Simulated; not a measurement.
Input

```yaml
crystal:
  lattice:
    - [0.0, 3.04235, 3.04235]
    - [3.04235, 0.0, 3.04235]
    - [3.04235, 3.04235, 0.0]
  atoms:
    - { symbol: Sr, position: [0.0, 0.0, 0.0] }
hamiltonian:
  xc: lda
  pseudopotentials:
    kind: paw
    paw:
      Sr: "pseudopotentials/Sr.paw"
basis:
  ecutwfc: 420
  fft_grid_basis: typed
kpoints:
  mp_grid: { grid: [9, 9, 9], shift: [0, 0, 0] }
magnetization:
  spin_polarized: false
scf:
  occupations: { method: fermi_dirac, width: 0.1 }
relax:
  max_steps: 60
  f_tol: 0.01
  cell: {}
```

Terminal output

```
Warning: the record states the generating functional pbe (its physics header spells it `PBE`), which answers neither for hamiltonian.xc's functional nor for the lda family's — results may be inconsistent (PPs are generated against a specific XC)
Engine: dft, aarch64-unknown-linux-gnu
Pseudopotentials: kind: paw
Pseudopotential: Sr, paw, valence charge 10, recommended cutoff 420 eV (normal) 
Functional definition: SPW92
  exchange = slater_x
  correlation = pw_c
Crystal: 1 atoms, lattice volume = 56.319 Å³
Basis set: ecut = 420 eV, 1067 PW (Γ)
Bands: 9, of which v1, the nominal top of the filled ones, is band 5 counted from 1 (4 counted from 0)
Symmetry: 48 space group operations
Space group: Fm-3m (ITA 225), of the structure as read, at distance tolerance 3.8e-5 Å
k-points: 35 of 729
Non-local potential: Sr, projectors of the file, l = 0: 3, l = 1: 2, l = 2: 2
PAW form: soft (Blöchl's): semilocal exchange-correlation on the pseudo side does not see the compensation charge
PAW frozen core: Sr, regenerated for the run's functional, and the local potential with it (the file was generated under x = pbe(κ = 0.804, μ = 0.2195149727645171), c = pbe(β = 0.06672455060314922))
PAW one-centre angular grid: Sr, 110 points (default); XC on 64 Gauss nodes
Initial density: superposition of atomic densities (neutral atoms: chi_scale 0, normalization atom), corrected by the library's trained network
Initial wavefunctions: pseudopotential atomic-orbital guess
Functional: x = slater, c = lda
SCF iter   1: F=—  HF=-3444.292904 eV  |F-HF|=—  |Δ(HF+E_count)|=         —  Δρ=3.20e-3  dr2=1.94e-3  ethr=1.77e-3  ⟨swp⟩=6.5  Hψ=2719  notcnv=0
SCF iter   2: F=—  HF=-3444.293032 eV  |F-HF|=—  |Δ(HF+E_count)|=   1.27e-4  Δρ=1.63e-3  dr2=6.38e-4  ethr=1.94e-5  ⟨swp⟩=2.1  Hψ=715  notcnv=0
SCF iter   3: F=—  HF=-3444.293108 eV  |F-HF|=—  |Δ(HF+E_count)|=   7.68e-5  Δρ=2.34e-4  dr2=2.73e-5  ethr=6.38e-6  ⟨swp⟩=2.1  Hψ=492  notcnv=0
SCF iter   4: F=—  HF=-3444.293103 eV  |F-HF|=—  |Δ(HF+E_count)|=   5.00e-6  Δρ=5.15e-5  dr2=1.18e-6  ethr=2.73e-7  ⟨swp⟩=2.0  Hψ=492  notcnv=0
SCF iter   5: F=—  HF=-3444.293103 eV  |F-HF|=—  |Δ(HF+E_count)|=   1.28e-7  Δρ=1.48e-5  dr2=1.25e-7  ethr=1.18e-8  ⟨swp⟩=2.3  Hψ=522  notcnv=0
SCF iter   6: F=-3444.293103 eV  HF=-3444.293103 eV  |F-HF|=3.22e-9  |Δ(HF+E_count)|=   2.21e-8  Δρ=2.56e-6  dr2=5.26e-9  ethr=1.00e-9  ⟨swp⟩=4.6  Hψ=1026  notcnv=0
SCF 1 converged in 6 iterations: F = -3444.293103 eV  dr2 = 5.26e-9
relax step   1: F+E_penalty+E_count = -3444.29310330 eV  Δ(F+E_penalty+E_count) = +0.000e0 eV  max|allowed force component| = 0.000e0 eV/Å  Δτ_max = 0.0000 Å  P = -1.536 GPa  Ω = 56.319 Å³  (6 SCF iters, dr2 threshold 1.00e-7 eV, accepted)
Crystal: 1 atoms, lattice volume = 53.931 Å³
...
SCF iter   3: F=—  HF=-3444.333086 eV  |F-HF|=—  |Δ(HF+E_count)|=   6.02e-7  Δρ=1.62e-5  dr2=1.29e-7  ethr=5.37e-8  ⟨swp⟩=1.0  Hψ=315  notcnv=0
SCF iter   4: F=-3444.333086 eV  HF=-3444.333086 eV  |F-HF|=2.77e-11  |Δ(HF+E_count)|=   2.54e-8  Δρ=1.53e-6  dr2=2.87e-10  ethr=1.00e-9  ⟨swp⟩=5.0  Hψ=1143  notcnv=0
SCF 4 converged in 4 iterations: F = -3444.333086 eV  dr2 = 2.87e-10
relax step   4: F+E_penalty+E_count = -3444.33308596 eV  Δ(F+E_penalty+E_count) = -7.894e-4 eV  max|allowed force component| = 0.000e0 eV/Å  Δτ_max = 0.0000 Å  P = -0.032 GPa  Ω = 48.924 Å³  energy of the carried Pulay correction = +8.283e-5 eV  (4 SCF iters, dr2 threshold 1.00e-7 eV, accepted)
Initial wavefunctions: pseudopotential atomic-orbital guess (no wavefunctions were taken with the density)
iter 1 solved again at ethr=1.56e-7 eV; its pass at ethr=3.10e-3 eV (dr2=1.56e-5 eV) is discarded
SCF iter   1: F=—  HF=-3444.333019 eV  |F-HF|=—  |Δ(HF+E_count)|=         —  Δρ=5.18e-5  dr2=1.67e-7  ethr=1.56e-7  ⟨swp⟩=4.2  Hψ=3922  notcnv=0
SCF iter   2: F=—  HF=-3444.333016 eV  |F-HF|=—  |Δ(HF+E_count)|=   2.64e-6  Δρ=2.49e-5  dr2=3.44e-8  ethr=1.67e-9  ⟨swp⟩=2.3  Hψ=480  notcnv=0
SCF iter   3: F=—  HF=-3444.333016 eV  |F-HF|=—  |Δ(HF+E_count)|=   1.22e-8  Δρ=1.39e-6  dr2=2.32e-10  ethr=3.44e-10  ⟨swp⟩=2.0  Hψ=350  notcnv=0
SCF iter   4: F=-3444.333016 eV  HF=-3444.333016 eV  |F-HF|=9.09e-13  |Δ(HF+E_count)|=  1.14e-11  Δρ=1.79e-7  dr2=4.37e-12  ethr=1.00e-12  ⟨swp⟩=7.1  Hψ=1491  notcnv=0
SCF 5 converged in 4 iterations: F = -3444.333016 eV  dr2 = 4.37e-12
relax step   5: F+E_penalty+E_count = -3444.33301601 eV  Δ(F+E_penalty+E_count) = +6.995e-5 eV  max|allowed force component| = 0.000e0 eV/Å  Δτ_max = 0.0000 Å  P = -0.033 GPa  Ω = 48.924 Å³  stress off target by 3.25e-2 GPa  SCF on the basis re-selected at this cell (its energy is not comparable with the rows above)  (4 SCF iters)
basis re-selected at this cell: Δ(F+E_penalty+E_count) = +6.995e-5 eV, ΔP = -0.001 GPa vs the last step (what re-selecting the basis moved, of the pressure what is left beyond the Pulay correction that the steps carried, after the strain that the cell walked since its last selection, with what the two solves' SCF thresholds leave and, on support functions, any second-order correction that the steps lacked; it is no measure of the basis error at this ecutwfc). This SCF's stress stands 3.25e-2 GPa from its target on what of the cell is left free (relax.cell.stress_tol is 5.00e-2 GPa) and its largest allowed force component is 0.00e0 eV/Å (relax.f_tol is 1.00e-2 eV/Å): within both
SCF converged after 4 iterations
Free energy (F): -3444.333016 eV
Harris-Foulkes:  -3444.333016 eV  (|F-HF|=9.09e-13)
Internal energy: -3444.290783 eV  (E = F + TS)
E sigma→0 (E₀):  -3444.311899 eV
Entropy (-TS):   -0.042233 eV (-42.233 meV/atom)
Fermi energy:    5.700799 eV
--- Per-component energies (eV) ---
  E_band       = -127.923279
  E_kinetic    = 242.536157
  E_local      = -742.820546  (includes V_loc(G=0)·N_el)
  E_nonlocal   = 207.113591
  E_hartree    = 183.975348
  E_xc         = -169.621461
  E_vxc        = -159.246311  (∫ρ·V_xc dr)
  E_paw        = -2597.194302  (= ΣΔE_a)
  E_vpaw       = -43.456886  (= ΣTr[D̂ρ^β])
  E_aug_tail   = -0.000002  (compensation charges beyond the density's cutoff)
  E_ewald      = -568.573703
  E_core_change = 0.294135  (= ΣΔE_core)
  E_smearing   = -0.042233  (= −TS)
  E_closure    = -0.000000  (closes the sum)
  Σ components = -3444.333016   (vs F -3444.333016, Δ=0.00e0)
--- Forces (eV/Å), atoms counted from 1 ---
  atom   1  Sr     0.00000000     0.00000000    -0.00000000
  max |Σ_I F_I| component: 1.07e-31 eV/Å
--- Stress (GPa, compression-positive) ---
       -0.032523       0.000000       0.000000
        0.000000      -0.032523      -0.000000
        0.000000      -0.000000      -0.032523
  P = ⅓ Tr σ = -0.0325 GPa (-0.325 kbar)
--- Relaxed structure (4 steps of the walk, 4 accepted, 1 SCFs on fresh bases) ---
  F+E_penalty+E_count = -3444.33301601 eV   max|allowed force component| = 0.000e0 eV/Å   (the final SCF, on the basis selected at the relaxed cell)
  cell:  # Å, volume = 48.9242 Å³
    - [-1.5763807226770727e-34, 2.902894912413771, 2.902894912413771]
    - [2.902894912413771, 8.152595252632947e-34, 2.902894912413771]
    - [2.902894912413771, 2.902894912413771, 2.3900479441800876e-33]
  atoms:
    - { symbol: Sr, position: [0.0, 0.0, 0.0] }
```

Run time: a run of the calculation behind this took 1.1 s on 4 threads (processor not recorded). The program was a development build.
